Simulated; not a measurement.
A 3-atom cell of SrC2 (I4/mmm) from a materials database, relaxed with r2SCAN. It is tetragonal, I4/mmm (No. 139); a = 4.101 Å, c = 6.806 Å in the conventional setting, 19.08 Å³ an atom. Sr has 10 C at 2.78–2.97 Å; C has 1 C at 1.25 Å and 5 Sr at 2.78–2.97 Å.

The axes x, y and z are those of this cell:
```yaml
crystal:
  lattice:
    - [-2.05048, 2.05048, 3.40293]
    - [2.05048, -2.05048, 3.40293]
    - [2.05048, 2.05048, -3.40293]
  atoms:
    - { symbol: Sr, position: [0.00000, 0.00000, 0.00000] }
    - { symbol: C, position: [0.40796, 0.40796, 0.00000] }
    - { symbol: C, position: [0.59204, 0.59204, 0.00000] }
```

Unstrained: The PBE gap is indirect, 1.685 eV (Γ–M (0.80 of the way from Γ) to X), below the direct gap of 2.469 eV at X. The r2SCAN gap is indirect, 2.003 eV (Γ–M (0.78 of the way from Γ) to X), below the direct gap of 2.796 eV at X. With HSE06 the valence top lies at Γ–M (0.78 of the way from Γ) and the conduction bottom at X, 2.950 eV higher; the smallest vertical gap, at X, is 3.797 eV. Meshes: PBE 8×8×8, r2SCAN 8×8×8, HSE06 6×6×6. Strains are changes of length per length. After each strain the atoms were relaxed again with r2SCAN within the symmetry that the strain leaves, so tilts or polar shifts that break it weren't tested; points keep the names that they have in the unstrained zone. (Simulation; spin polarisation is off.)

(1) Estimate what isotropic -4.94 % on every length does to the gap.

(2) Estimate what uniaxial -2.45 % along y, other directions held does to the gap.

## Answers

(1) r2SCAN: the gap goes from 2.003 to 1.441 eV (-0.562 eV); the edges go from Γ–M (0.78) → X to Γ–M (0.70) → X. HSE06: the gap goes from 2.950 to 2.392 eV (-0.558 eV); the edges go from Γ–M (0.78) → X to Γ–M (0.70) → X. The r2SCAN energy rises by 84.1 meV an atom.

(2) r2SCAN: the gap goes from 2.003 to 1.907 eV (-0.096 eV); the edges go from Γ–M (0.78) → X to Γ–M (0.80) → X. HSE06: the gap goes from 2.950 to 2.853 eV (-0.097 eV); the edges go from Γ–M (0.78) → X to Γ–M (0.80) → X. The r2SCAN energy rises by 3.3 meV an atom.

Where an edge lies off the special points, it is a point of the mesh or the k point where a search put PBE's edge or least direct gap, reused for the other functionals, whose own edges may lie a little apart.

The meshes of the hybrids are coarse, so their gaps aren't converged to the digits shown.

Run times: 10 timed runs behind this (inputs of 3 atoms) took 2.1 to 76 s of wall time each (median 13 s), on 2 to 4 threads of Arm Neoverse N1 or Arm Neoverse V2. Of these: PBE band structure, 2.1 s on 2 threads; r2SCAN single point (3 runs), 3.7 to 6.8 s each on 2 to 4 threads; PBE relaxation, 12 s on 2 threads; r2SCAN relaxation, 15 s on 2 threads; HSE06 single point (3 runs), 55 to 76 s each on 2 to 4 threads. Launch command of the longest: `dft run input.yaml --threads 4 --pin off --max-ram 3686MiB --backend cpu --events-out ev --progress --plain --runs-dir out`. The times give a sense of scale, and aren't a controlled comparison. The hosts were shared, so the times are rough. The program was a development build.
